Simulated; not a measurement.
The following input was run with an electronic-structure code.

```yaml
crystal:
  lattice:
    - [8.0267120225, 0.0, 0.0]
    - [0.0, 5.6757425017, 0.0]
    - [0.0, 0.0, 24.5285340168]
  atoms:
    - { symbol: Ga, position: [0.25, 0.5, 0.3261507595] }
    - { symbol: Ga, position: [0.75, 0.5, 0.3261507595] }
    - { symbol: As, position: [0.5, 0.25, 0.3261507595] }
    - { symbol: As, position: [0.0, 0.25, 0.3261507595] }
    - { symbol: Ga, position: [0.5, 0.0, 0.407960704] }
    - { symbol: Ga, position: [0.0, 0.0, 0.407960704] }
    - { symbol: As, position: [0.75, 0.75, 0.407960704] }
    - { symbol: As, position: [0.25, 0.75, 0.407960704] }
    - { symbol: Ga, position: [0.7501456354, 0.5056580883, 0.4949638132] }
    - { symbol: Ga, position: [0.250050915, 0.505005338, 0.4947911106] }
    - { symbol: As, position: [1.5989e-05, 0.2563473214, 0.4901542967] }
    - { symbol: As, position: [0.5001936949, 0.2561928906, 0.4902895011] }
    - { symbol: Ga, position: [0.0002565954, -0.0603412901, 0.5560984761] }
    - { symbol: Ga, position: [0.5000940299, -0.0601089043, 0.5565710136] }
    - { symbol: As, position: [0.2497050913, 0.7226628795, 0.5823089121] }
    - { symbol: As, position: [0.7506857673, 0.7236401713, 0.5825771557] }
    - { symbol: F, position: [0.5890246157, 1.3316727733, 0.6895434094] }
    - { symbol: "N", position: [0.4797332195, 1.1581257526, 0.671102904] }
    - { symbol: F, position: [0.5079072782, 0.9758897809, 0.7081858525] }
    - { symbol: F, position: [0.3256953776, 1.2446530444, 0.6881300305] }
basis:
  ecutwfc: 420
kpoints:
  mp_grid: { grid: [2, 3, 1] }
hamiltonian:
  xc: pbe
  dispersion: d3bj
scf:
  occupations: { method: gaussian, width: 0.05 }
output:
  forces: true
  eigenvalues: true
  write_density: true
  volumetric_format: npy
efield:
  axis: 3
  dipole_correction: true
  ramp_width: 0.04
```

Command:
```bash
dft run input.yaml --threads 4 --pin off --max-ram 10240MiB --backend cpu --events-out ev --progress --plain --runs-dir out
```

Theory: DFT PBE+D3(BJ), scalar-relativistic, plane waves, PAW.

Part of what the program printed, abridged:

```
Pseudopotentials: kind: paw
Pseudopotential: Ga, paw, valence charge 13, recommended cutoff 420 eV (normal)
Pseudopotential: As, paw, valence charge 15, recommended cutoff 420 eV (normal)
Pseudopotential: F, paw, valence charge 7, recommended cutoff 420 eV (normal)
Pseudopotential: N, paw, valence charge 5, recommended cutoff 420 eV (normal)
Functional definition: PBE
Crystal: 20 atoms, lattice volume = 1117.460 Å³
Basis set: ecut = 420 eV, 21925 PW (Γ), exchange–correlation on 108×80×360 points (8 copies of the dense FFT grid, shifted against one another)
Bands: 150, of which v1, the nominal top of the filled ones, is band 125 counted from 1 (124 counted from 0)
Symmetry: 1 space group operations
Space group: P1 (ITA 1), of the structure as read, at distance tolerance 1.0e-4 Å
k-points: 4 of 6 (time reversal used)
Initial density: superposition of atomic densities (neutral atoms: chi_scale 0, normalization atom), corrected by the library's trained network
Initial wavefunctions: pseudopotential atomic-orbital guess
Functional: x = pbe(κ = 0.804, μ = 0.21951497), c = pbe(β = 0.06672455)
SCF iter   1: F=—  HF=-71920.665529 eV  |F-HF|=—  |Δ(HF+E_count)|=         —  Δρ=3.01e-3  dr2=2.72e-1  ethr=1.77e-3  p=-0.251 e·Å  D=-4.07e-2 V/Å  ΔV_dip=1.00 eV  dr2_dipole=4.47e-2  V_vac-E_F(+/−)=5.52/4.53 eV  ⟨swp⟩=5.8  Hψ=2341  notcnv=0  defer=24
efield: sawtooth ramp at fractional position 0.9972 (placed from the atoms, in the widest stretch of the axis that holds none; the zero of the levels goes with the place), width 0.0400; the density the first Hamiltonian is built on has a dipole p = -0.251 e·Å; the dipole correction subtracts the counter field D = -4.07e-2 V/Å, which shifts the + side's vacuum level by +1.00 eV against the − side's; the planar-averaged density in the ramp window peaks in size at 8.6e-6 e/Å³
SCF iter   2: F=—  HF=-71920.590717 eV  |F-HF|=—  |Δ(HF+E_count)|=   7.48e-2  Δρ=1.77e-3  dr2=2.36e-1  ethr=1.09e-4  p=-0.018 e·Å  D=-2.98e-3 V/Å  ΔV_dip=0.07 eV  dr2_dipole=5.34e-2  V_vac-E_F(+/−)=4.64/4.57 eV  ⟨swp⟩=3.0  Hψ=1045  notcnv=0  defer=81
SCF iter   3: F=—  HF=-71920.601183 eV  |F-HF|=—  |Δ(HF+E_count)|=   1.05e-2  Δρ=1.38e-3  dr2=3.45e-1  ethr=9.43e-5  p=-0.154 e·Å  D=-2.49e-2 V/Å  ΔV_dip=0.61 eV  dr2_dipole=1.79e-1  V_vac-E_F(+/−)=4.96/4.35 eV  ⟨swp⟩=2.5  Hψ=734  notcnv=0  defer=81
SCF iter   4: F=—  HF=-71920.561648 eV  |F-HF|=—  |Δ(HF+E_count)|=   3.95e-2  Δρ=6.87e-4  dr2=1.13e-2  ethr=9.43e-5  p=-0.004 e·Å  D=-7.22e-4 V/Å  ΔV_dip=0.02 eV  dr2_dipole=1.13e-3  V_vac-E_F(+/−)=4.52/4.50 eV  ⟨swp⟩=2.8  Hψ=604  notcnv=0  defer=81
SCF iter   5: F=—  HF=-71920.560941 eV  |F-HF|=—  |Δ(HF+E_count)|=   7.07e-4  Δρ=2.80e-4  dr2=1.18e-3  ethr=4.50e-6  p=0.012 e·Å  D=1.87e-3 V/Å  ΔV_dip=-0.05 eV  dr2_dipole=1.34e-8  V_vac-E_F(+/−)=4.42/4.47 eV  ⟨swp⟩=2.0  Hψ=802  notcnv=0  defer=81
SCF iter   6: F=—  HF=-71920.561082 eV  |F-HF|=—  |Δ(HF+E_count)|=   1.40e-4  Δρ=1.00e-4  dr2=1.13e-4  ethr=4.73e-7  p=0.018 e·Å  D=2.87e-3 V/Å  ΔV_dip=-0.07 eV  dr2_dipole=6.68e-8  V_vac-E_F(+/−)=4.40/4.47 eV  ⟨swp⟩=2.0  Hψ=719  notcnv=0  defer=81
SCF iter   7: F=—  HF=-71920.561129 eV  |F-HF|=—  |Δ(HF+E_count)|=   4.77e-5  Δρ=3.36e-5  dr2=1.43e-5  ethr=4.53e-8  p=0.017 e·Å  D=2.78e-3 V/Å  ΔV_dip=-0.07 eV  dr2_dipole=1.24e-7  V_vac-E_F(+/−)=4.40/4.47 eV  ⟨swp⟩=2.0  Hψ=847  notcnv=0  defer=81
SCF iter   8: F=—  HF=-71920.561203 eV  |F-HF|=—  |Δ(HF+E_count)|=   7.35e-5  Δρ=9.68e-6  dr2=8.54e-7  ethr=5.73e-9  p=0.017 e·Å  D=2.69e-3 V/Å  ΔV_dip=-0.07 eV  dr2_dipole=2.45e-9  V_vac-E_F(+/−)=4.40/4.47 eV  ⟨swp⟩=2.0  Hψ=847  notcnv=0  defer=81
SCF iter   9: F=—  HF=-71920.561204 eV  |F-HF|=—  |Δ(HF+E_count)|=   1.17e-6  Δρ=3.93e-6  dr2=1.77e-7  ethr=3.42e-10  p=0.016 e·Å  D=2.66e-3 V/Å  ΔV_dip=-0.07 eV  dr2_dipole=2.93e-11  V_vac-E_F(+/−)=4.40/4.47 eV  ⟨swp⟩=2.0  Hψ=841  notcnv=0  defer=81
SCF iter  10: F=-71920.561204 eV  HF=-71920.561204 eV  |F-HF|=3.45e-8  |Δ(HF+E_count)|=   2.11e-7  Δρ=1.64e-6  dr2=3.87e-8  ethr=4.00e-11  p=0.016 e·Å  D=2.66e-3 V/Å  ΔV_dip=-0.07 eV  dr2_dipole=3.04e-11  V_vac-E_F(+/−)=4.40/4.47 eV  ⟨swp⟩=13.5  Hψ=3001  notcnv=0
SCF 1 converged in 10 iterations: F = -71920.561204 eV  dr2 = 3.87e-8
SCF converged after 10 iterations
Free energy (F): -71920.561204 eV
Harris-Foulkes:  -71920.561204 eV  (|F-HF|=3.45e-8)
Internal energy: -71920.561204 eV  (E = F + TS)
E sigma→0 (E₀):  -71920.561204 eV
Fermi energy:    0.069482 eV
Dipole field:    D = 0.002663 V/Å  (p = 0.016447 e·Å, saw-weighted, corrected)
Work function:   Φ+ = 4.4001 eV   Φ− = 4.4654 eV
Levels:          The Fermi level and band energies are counted from a zero that moves with the ramp; work functions are not
--- Per-component energies (eV) ---
  E_band       = -4676.557812
  E_kinetic    = 2477.776045
  E_local      = -224653.676295  (includes V_loc(G=0)·N_el)
  E_nonlocal   = -1706.616938
  E_hartree    = 111153.403915
  E_xc         = -1475.752711
  E_vxc        = -1466.533462  (∫ρ·V_xc dr)
  E_paw        = -31310.362235  (= ΣΔE_a)
  E_vpaw       = -1635.012637  (= ΣTr[D̂ρ^β])
  E_aug_tail   = 0.005234  (compensation charges beyond the density's cutoff)
  E_efield     = 0.000022  (sawtooth field / dipole correction)
  E_vefield    = 0.699946  (∫n·V_field dr)
  E_ewald      = 73598.471333
  E_disp       = -3.809574  (pairwise vdW)
  E_smearing   =  0.000000  (= −TS)
--- Forces (eV/Å), atoms counted from 1 ---
  atom   1  Ga     0.00218576    -0.92812302     1.23848960
  atom   2  Ga    -0.00199247    -0.92885089     1.23966297
  atom   3  As    -0.00066028     0.15114766    -1.37683555
  atom   4  As     0.00075056     0.15634199    -1.37714542
  atom   5  Ga     0.00337114     0.36210366     0.28122754
  atom   6  Ga    -0.00302503     0.35372781     0.26827789
  atom   7  As    -0.00130941     0.41432947    -0.13133500
  atom   8  As     0.00247068     0.41757411    -0.13683743
  atom   9  Ga    -0.00034796     0.00083435    -0.00098745
  atom  10  Ga     0.00050707     0.00036771    -0.00126052
  atom  11  As     0.00038551     0.00123357    -0.00383965
  atom  12  As    -0.00040238    -0.00106036    -0.00480217
  atom  13  Ga    -0.00033878    -0.00290710     0.00420736
  atom  14  Ga    -0.00007351     0.00051176     0.00008304
  atom  15  As    -0.00006363     0.00109947    -0.00037727
  atom  16  As     0.00062550     0.00144828    -0.00015703
  atom  17  F     -0.01448778    -0.00459265     0.00040919
  atom  18  N      0.00415011     0.00497172    -0.00727115
  atom  19  F      0.00224469    -0.00048846     0.00587035
  atom  20  F      0.00604942     0.00029666     0.00263355
--- Band table (eV) ---
  k-point 0: bands = ["-35.3611", "-35.3591", "-35.3570", "-35.3550", "-35.3486", "-35.3466", "-35.3456", "-35.3437", "-35.3391", "-35.3370", "-35.3360", "-35.3336", "-35.3326", "-35.3322", "-35.3305", "-35.3295", "-35.3133", "-35.3110", "-35.3074", "-35.3056", "-35.0414", "-35.0374", "-35.0312", "-35.0274", "-35.0104", "-35.0070", "-35.0032", "-34.9993", "-34.9945", "-34.9909", "-34.8262", "-34.8229", "-34.8220", "-34.8188", "-34.7452", "-34.7412", "-34.7172", "-34.7133", "-34.7001", "-34.6959", "-30.1329", "-26.9751", "-26.9634", "-16.5348", "-15.1687", "-15.1598", "-15.1011", "-15.0996", "-15.0973", "-15.0922", "-15.0851", "-15.0833", "-15.0732", "-15.0692", "-15.0506", "-15.0451", "-15.0 ...
  k-point 1: bands = ["-35.3611", "-35.3591", "-35.3570", "-35.3550", "-35.3485", "-35.3466", "-35.3457", "-35.3437", "-35.3391", "-35.3370", "-35.3360", "-35.3336", "-35.3326", "-35.3322", "-35.3305", "-35.3295", "-35.3133", "-35.3110", "-35.3074", "-35.3056", "-35.0414", "-35.0374", "-35.0312", "-35.0274", "-35.0104", "-35.0070", "-35.0032", "-34.9992", "-34.9945", "-34.9909", "-34.8262", "-34.8229", "-34.8220", "-34.8188", "-34.7452", "-34.7412", "-34.7172", "-34.7133", "-34.7001", "-34.6959", "-30.1321", "-26.9746", "-26.9660", "-16.5274", "-15.1752", "-15.1537", "-15.1014", "-15.0978", "-15.0971", "-15.0904", "-15.0825", "-15.0809", "-15.0732", "-15.0690", "-15.0463", "-15.0444", "-15.0 ...
  k-point 2: bands = ["-35.3611", "-35.3591", "-35.3570", "-35.3550", "-35.3485", "-35.3466", "-35.3456", "-35.3437", "-35.3391", "-35.3370", "-35.3359", "-35.3337", "-35.3326", "-35.3322", "-35.3305", "-35.3296", "-35.3132", "-35.3111", "-35.3074", "-35.3056", "-35.0413", "-35.0375", "-35.0312", "-35.0274", "-35.0104", "-35.0070", "-35.0032", "-34.9993", "-34.9945", "-34.9909", "-34.8261", "-34.8229", "-34.8220", "-34.8188", "-34.7452", "-34.7412", "-34.7172", "-34.7133", "-34.7000", "-34.6959", "-30.1329", "-26.9751", "-26.9634", "-16.5347", "-15.1655", "-15.1601", "-15.1000", "-15.0990", "-15.0982", "-15.0926", "-15.0850", "-15.0850", "-15.0606", "-15.0568", "-15.0502", "-15.0498", "-15.0 ...
  k-point 3: bands = ["-35.3611", "-35.3591", "-35.3570", "-35.3550", "-35.3485", "-35.3466", "-35.3457", "-35.3437", "-35.3391", "-35.3370", "-35.3359", "-35.3337", "-35.3326", "-35.3322", "-35.3305", "-35.3296", "-35.3132", "-35.3111", "-35.3074", "-35.3056", "-35.0413", "-35.0375", "-35.0312", "-35.0274", "-35.0104", "-35.0070", "-35.0032", "-34.9992", "-34.9945", "-34.9909", "-34.8261", "-34.8229", "-34.8220", "-34.8188", "-34.7452", "-34.7412", "-34.7172", "-34.7133", "-34.7000", "-34.6959", "-30.1320", "-26.9747", "-26.9660", "-16.5274", "-15.1667", "-15.1613", "-15.0998", "-15.0989", "-15.0959", "-15.0901", "-15.0844", "-15.0843", "-15.0600", "-15.0569", "-15.0483", "-15.0482", "-15.0 ...
```

The calculation finished and met its thresholds.

The run took 34 s on 4 threads of Arm Neoverse V1, on a shared host, peak memory 2.7 GiB.